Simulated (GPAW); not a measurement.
# SiO2 (P4_2/mnm) in GPAW: notebook

One crystal, SiO2, is run at these levels: LDA, PBE, PBEsol; tasks: equation of state, band structure.

Program: GPAW 26.7.0. These are calculated values, not measurements. Logs are shortened: lines on timing, memory, paths and dates and some standing lists are left out, and cuts for length are marked. The log counts tension as positive stress, the text compression.

**1. The structure**

The structure is tetragonal, space group P4_2/mnm (No. 136). Conventional cell: a = 4.233 Å, b = 4.233 Å, c = 2.693 Å, α = 90.00°, β = 90.00°, γ = 90.00°. Si (site symmetry mmm) is surrounded by 6 O at 1.78 to 1.84 Å. O (site symmetry m2m) has 3 Si at 1.78 to 1.84 Å as nearest neighbours.

The cell comes from a database or a generator and needn't be the stable form of this composition.

**2. Equation of state, LDA**

run.py reads:

```python
from ase import Atoms
from ase.eos import EquationOfState
from ase.io import Trajectory
from ase.units import GPa
from gpaw import GPAW, PW

atoms = Atoms(['Si', 'Si', 'O', 'O', 'O', 'O'],
              cell=[[4.233169, 0.0, 0.0],
                    [0.0, 4.233169, 0.0],
                    [0.0, 0.0, 2.693495]],
              scaled_positions=[[0.0, 0.0, 0.0],
                                [0.5, 0.5, 0.5],
                                [0.806839, 0.193161, 0.5],
                                [0.306839, 0.306839, 0.0],
                                [0.193161, 0.806839, 0.5],
                                [0.693161, 0.693161, 0.0]],
              pbc=True)

traj = Trajectory('eos.traj', 'w')
volumes, energies = [], []
for x in [0.94, 0.96, 0.98, 1.0, 1.02, 1.04, 1.06]:
    a = atoms.copy()
    a.set_cell(atoms.cell * x**(1 / 3), scale_atoms=True)
    calc = GPAW(mode=PW(800),
                xc='LDA',
                kpts={'size': (5, 5, 8), 'gamma': True},
                occupations={'name': 'fermi-dirac', 'width': 0.05},
                nbands=30,
                convergence={'density': 1e-05, 'energy': 1e-05},
                maxiter=150,
                txt=f'eos-{x:.2f}.txt')
    a.calc = calc
    energies.append(a.get_potential_energy(force_consistent=True))
    volumes.append(a.get_volume())
    p = -a.get_stress()[:3].mean() / GPa
    calc.write(f'eos-{x:.2f}.gpw')
    traj.write(a)
    print(f'{x:.2f} {volumes[-1]:10.4f} A^3 {energies[-1]:14.6f} eV {p:9.3f} GPa', flush=True)

v0, e0, B = EquationOfState(volumes, energies, eos='birchmurnaghan').fit()
print(f'V0 = {v0:.4f} A^3, E0 = {e0:.6f} eV, B0 = {B / GPa:.2f} GPa')
```

Potentials or basis: the program's PAW data sets (release 1.2.1) made for this functional, pw.

Launch:

```
$ OMP_NUM_THREADS=1 python run.py
```

Output:

```text
__  _  _
 | _ |_)|_||  |
 |__||  | ||/\| - 26.7.0

Input parameters:
  mode=PW(ecut=800.0),
  convergence={'density': 1e-05, 'energy': 1e-05},
  kpts=MonkhorstPack(size=(5, 5, 8), gamma=True),
  maxiter=150,
  nbands=30,
  occupations=Occupations(name='fermi-dirac', width=0.05),
  xc=XC(name='LDA')

Diagonalizing LCAO Hamiltonian
Converting LCAO to pw mode
    .---------.
   /|         |
  / |O        |
 *  .---Si----.
 | /      O  /
 |/  O      /
 Si--------*

Atoms  # Å, Bohr magnetons
|   | symbol |        x |        y |        z |    initial magnetic moments |
|---|--------|----------|----------|----------|-----------------------------|
| 0 |     Si | 0.000000 | 0.000000 | 0.000000 | ( 0.0000,  0.0000,  0.0000) |
| 1 |     Si | 2.087979 | 2.087979 | 1.328546 | ( 0.0000,  0.0000,  0.0000) |
| 2 |      O | 3.369325 | 0.806632 | 1.328546 | ( 0.0000,  0.0000,  0.0000) |
| 3 |      O | 1.281346 | 1.281346 | 0.000000 | ( 0.0000,  0.0000,  0.0000) |
| 4 |      O | 0.806632 | 3.369325 | 1.328546 | ( 0.0000,  0.0000,  0.0000) |
| 5 |      O | 2.894611 | 2.894611 | 0.000000 | ( 0.0000,  0.0000,  0.0000) |

Unit cell  # Å
| periodic |        x |        y |        z |  lengths |    angles |
|----------|----------|----------|----------|----------|-----------|
|      yes | 4.175957 | 0.000000 | 0.000000 | 4.175957 | 90.000000 |
|      yes | 0.000000 | 4.175957 | 0.000000 | 4.175957 | 90.000000 |
|      yes | 0.000000 | 0.000000 | 2.657092 | 2.657092 | 90.000000 |

Number of symmetries: 8
Symmetry operations  # r_c * U_cc + t_c -> r_c
|   | kind |            matrix            |
|---|------|------------------------------|
| 0 |  E   |  1, 0, 0,  0, 1, 0,  0, 0, 1 |
| 1 |  σ   |  1, 0, 0,  0, 1, 0,  0, 0,-1 |
| 2 |  σ   |  0, 1, 0,  1, 0, 0,  0, 0, 1 |
| 3 |  C2  |  0, 1, 0,  1, 0, 0,  0, 0,-1 |
| 4 |  σ   |  0,-1, 0, -1, 0, 0,  0, 0, 1 |
| 5 |  C2  |  0,-1, 0, -1, 0, 0,  0, 0,-1 |
| 6 |  C2  | -1, 0, 0,  0,-1, 0,  0, 0, 1 |
| 7 |  i   | -1, 0, 0,  0,-1, 0,  0, 0,-1 |

BZ-sampling:
  Number of BZ points: 200
  Number of IBZ points: 45

  Monkhorst-Pack size: [5, 5, 8]
  Monkhorst-Pack shift: [0.0, 0.0, 0.0625]

K-points  # in reciprocal-cell coordinates
|     |                                coordinates |     weight |
|-----|--------------------------------------------|------------|
|   0 | (  0.00000000,   0.00000000,   0.00000000) | 0.00500000 |
|   1 | (  0.00000000,   0.00000000,   0.12500000) | 0.01000000 |
|   2 | (  0.00000000,   0.00000000,   0.25000000) | 0.01000000 |
|   3 | (  0.00000000,   0.00000000,   0.37500000) | 0.01000000 |
|   4 | (  0.00000000,   0.00000000,   0.50000000) | 0.00500000 |
|   5 | (  0.20000000,  -0.20000000,   0.00000000) | 0.01000000 |
|   6 | (  0.20000000,  -0.20000000,   0.12500000) | 0.02000000 |
|   7 | (  0.20000000,  -0.20000000,   0.25000000) | 0.02000000 |
|   8 | (  0.20000000,  -0.20000000,   0.37500000) | 0.02000000 |
|   9 | (  0.20000000,  -0.20000000,   0.50000000) | 0.01000000 |
| ... |                                            |            |
|  44 | (  0.40000000,   0.40000000,   0.50000000) | 0.01000000 |

Plane wave coefficients: 2409
Cutoff: 800.0 eV

Spin-components: 1 (collinear spins)
Bands:           30
Projectors:      30
Spin-degeneracy: 2
Datatype:        complex128

Parallelization:
  kpt:    1
  domain: 1
  band:   1

Density:
  Valence electrons: 32.0
  Components: 1
  Grid points: [28 28 18]
  Charge: 0.0  # |e|

Potential:
  Grid points: [28 28 18]

species:
  Si:
    name:    Silicon
    Z:       14.0
    valence: 4
    core:    10
    charge:  0.0  # [|e|]
    compensation charges:
      type: gauss
      rc: 0.33  # [Å]
      lmax: 2
    cutoffs:
      filter: 1.86  # [Å]
      core: 2.06  # [Å]
    projectors
    | kind |    occ | energy [eV] | rcut [Å] |
    |------|--------|-------------|----------|
    |   3s |  2.000 |     -10.878 |    1.058 |
    |   3p |  2.000 |      -4.162 |    1.058 |
    |    s |        |      16.334 |    1.058 |
    |    p |        |      23.049 |    1.058 |
    |    d |        |       0.000 |    1.058 |

    Using partial waves for Si as LCAO basis

  O:
    name:    Oxygen
    Z:       8.0
    valence: 6
    core:    2
    charge:  0.0  # [|e|]
    compensation charges:
      type: gauss
      rc: 0.21  # [Å]
      lmax: 2
    cutoffs:
      filter: 1.17  # [Å]
      core: 0.83  # [Å]
    projectors
    | kind |    occ | energy [eV] | rcut [Å] |
    |------|--------|-------------|----------|
    |   2s |  2.000 |     -23.752 |    0.688 |
    |   2p |  4.000 |      -9.195 |    0.598 |
    |    s |        |       3.459 |    0.688 |
    |    p |        |      18.016 |    0.598 |
    |    d |        |       0.000 |    0.619 |

    Using partial waves for O as LCAO basis

Reference energy: -23829.058639  # eV

eigensolver:
  PPCG
  Converge bands: occupied
  niter=2

density mixing:
  MSR1-Mixer
  Pratt-step length: 0.05
  Maximum mixing coefficient: 0.75
  Old densities: 10
  SVD Regularization: 0.005
  Good broyden scale: 1.0
  Trust region scale: 1.0
  Backstep threshold: 4.0
  History deletion threshold: 6.0
  Fourier metric: weight=20.0, sigma=0.015

occupation numbers:
  Fermi-Dirac:
    width: 0.0500  # eV

poisson solver:
  ecut: 6400.0  # eV

xc functional:
  name: None

convergence criteria:
[... 6 lines left out ...]
|iter     | |      energy | eigst |  dens |
|---------|-|-------------|-------|-------|
|iter:   1| |  -56.865248 | +0.20 |       |
|iter:   2| |  -55.816750 | -2.04 | -0.75 |
|iter:   3| |  -52.537363 | -1.02 | -0.80 |
|iter:   4| |  -52.549350 | -3.26 | -1.44 |
|iter:   5| |  -52.556922 | -3.87 | -1.77 |
|iter:   6| |  -52.556960 | -6.02 | -3.07 |
|iter:   7| |  -52.556966c| -6.85 | -3.56 |
|iter:   8| |  -52.556965c| -7.31 | -4.09 |
|iter:   9| |  -52.556965c| -8.56c| -4.57 |
|iter:  10| |  -52.556965c| -9.77c| -5.63c|

Converged in 10 steps
Energy contributions relative to reference atoms: (reference = -23829.058639)

Energy contributions:
  Kinetic:          53.104528
  Coulomb:         -44.980265
  Zero:              0.770556
  External:          0.000000
  Xc:              -61.451784
  Entropy:          -0.000000
  Spinorbit:         0.000000
  ----------------------------
  Free energy:     -52.556965
  Extrapolated:    -52.556965

dipole moment: (-8.912244, -8.912244, -20.480041)  # |e|*Ang

Fermi level: 9.719
Eigenvalues  # (at kpt = [0.000, 0.000, 0.000])
| band index |      eig [eV] | occ [0-2] |
|------------|---------------|-----------|
|          0 |       -13.988 |     2.000 |
|        ... |               |           |
|          8 |         3.033 |     2.000 |
|          9 |         3.266 |     2.000 |
|         10 |         5.299 |     2.000 |
|         11 |         5.299 |     2.000 |
|         12 |         5.929 |     2.000 |
|         13 |         7.618 |     2.000 |
[... 8 lines left out ...]
|         22 |        22.565 |     0.000 |
|         23 |        22.565 |     0.000 |
|        ... |               |           |
|         29 |        26.375 |     0.000 |

Gap: 5.764 eV
Transition (v -> c):
  (s=0, k=0, n=15, [0.00, 0.00, 0.00]) -> (s=0, k=0, n=16, [0.00, 0.00, 0.00])
No difference between direct/indirect transitions

Stress tensor  # eV/Ang^3
|         x |         y |         z |
|-----------|-----------|-----------|
| -0.011355 | -0.000000 |  0.000000 |
| -0.000000 | -0.011355 |  0.000000 |
|  0.000000 |  0.000000 | -0.034898 |

# Writing to eos-0.96.gpw (mode='')
```

Run time: 6.4 min. Hardware: 1 thread of Arm Neoverse V2, shared host; peak memory 0.47 GiB.

What came out:

```
Equilibrium volume                        : 7.80 Å³/atom
Bulk modulus at fixed shape and positions : 336 GPa
Pressure derivative of the bulk modulus   : 4.3
```

Energy against volume, from the lowest point:
```csv
volume (Å³/atom),energy (meV/atom)
7.562,7.13
7.723,0.00
7.884,0.21
8.044,6.97
8.205,19.65
8.366,37.61
8.527,60.30
```

Caveat: the cell was scaled at fixed shape and fractional positions, which overstates the stiffness of a crystal with free parameters, most of all of layers and chains.

**3. Band structure, PBE**

run.py reads:

```python
from ase import Atoms
from ase.dft.bandgap import bandgap
from ase.io import write
from ase.units import GPa
from gpaw import GPAW, PW

atoms = Atoms(['Si', 'Si', 'O', 'O', 'O', 'O'],
              cell=[[4.233169, 0.0, 0.0],
                    [0.0, 4.233169, 0.0],
                    [0.0, 0.0, 2.693495]],
              scaled_positions=[[0.0, 0.0, 0.0],
                                [0.5, 0.5, 0.5],
                                [0.806839, 0.193161, 0.5],
                                [0.306839, 0.306839, 0.0],
                                [0.193161, 0.806839, 0.5],
                                [0.693161, 0.693161, 0.0]],
              pbc=True)

calc = GPAW(mode=PW(800),
            xc='PBE',
            kpts={'size': (5, 5, 8), 'gamma': True},
            occupations={'name': 'fermi-dirac', 'width': 0.05},
            nbands=30,
            convergence={'density': 1e-05, 'energy': 1e-05},
            maxiter=150,
            txt='gpaw.txt')
atoms.calc = calc
energy = atoms.get_potential_energy()
forces = atoms.get_forces()
stress = atoms.get_stress()
calc.write('gs.gpw')
write('result.traj', atoms)
print(f'Energy: {energy:.6f} eV')
print('Forces (eV/A):')
print(forces.round(4))
print('Stress (GPa):', (stress / GPa).round(3))
print('Fermi level:', round(calc.get_fermi_level(), 4), 'eV')
print(f'Gap: {bandgap(calc)[0]:.4f} eV, direct: {bandgap(calc, direct=True)[0]:.4f} eV')

path = atoms.cell.bandpath('GXMGZRAZ,XR,MA', npoints=60, eps=1e-4)
bs_calc = calc.fixed_density(kpts=path, symmetry='off', nbands=44,
                             convergence={'bands': 'CBM+6.0', 'eigenstates': 1e-6}, txt='bands.txt')
bs = bs_calc.band_structure()
bs.write('bs.json')
print(f'Gap on the path: {bandgap(bs_calc)[0]:.4f} eV')
```

Potentials or basis: GPAW PAW data sets (gpaw-data 1.2.1), pw.

Launch:

```
$ OMP_NUM_THREADS=1 python run.py
```

It took 1.7 min on 1 thread of Arm Neoverse V2, shared host; peak memory 0.4 GiB.

It converged, with:

* Free energy: -46.8475 eV
* Pressure: 3.6 GPa
* Largest force: 0.092 eV/Å
* Band gap on the k mesh: 5.07 eV, direct
* Band gap along the path: 5.07 eV, direct

Forces on the atoms (eV/Å):
```
Si   0.000  0.000  0.000
Si   0.000  0.000  0.000
O   -0.065  0.065  0.000
O   -0.065 -0.065  0.000
O    0.065 -0.065  0.000
O    0.065  0.065  0.000
```

Stress tensor (GPa, compression positive):
```
3.29 0.00 0.00
0.00 3.29 0.00
0.00 0.00 4.21
```

Levels at the corners of the path, in eV from the valence-band top:
| point | band 13 | band 14 | band 15 | band 16 | band 17 | band 18 | band 19 | band 20 |
| --- | --- | --- | --- | --- | --- | --- | --- | --- |
| Γ | -2.47 | -0.82 | -0.82 | 0.00 | 5.07 | 6.60 | 8.31 | 8.31 |
| X | -2.60 | -2.60 | -1.03 | -1.03 | 7.33 | 7.33 | 8.90 | 8.90 |
| M | -2.52 | -2.52 | -2.17 | -2.17 | 7.04 | 7.04 | 9.81 | 9.81 |
| Γ | -2.47 | -0.82 | -0.82 | 0.00 | 5.07 | 6.60 | 8.31 | 8.31 |
| Z | -2.87 | -2.87 | -2.56 | -2.56 | 8.69 | 8.69 | 12.28 | 12.28 |
| R | -2.20 | -2.20 | -1.65 | -1.65 | 8.46 | 8.46 | 9.51 | 9.51 |
| A | -1.71 | -1.71 | -1.46 | -1.46 | 6.86 | 6.86 | 10.75 | 10.75 |
| Z | -2.87 | -2.87 | -2.56 | -2.56 | 8.69 | 8.69 | 12.28 | 12.28 |
| X | -2.60 | -2.60 | -1.03 | -1.03 | 7.33 | 7.33 | 8.90 | 8.90 |
| R | -2.20 | -2.20 | -1.65 | -1.65 | 8.46 | 8.46 | 9.51 | 9.51 |
| M | -2.52 | -2.52 | -2.17 | -2.17 | 7.04 | 7.04 | 9.81 | 9.81 |
| A | -1.71 | -1.71 | -1.46 | -1.46 | 6.86 | 6.86 | 10.75 | 10.75 |

(Part 1 of 2 ends here.)
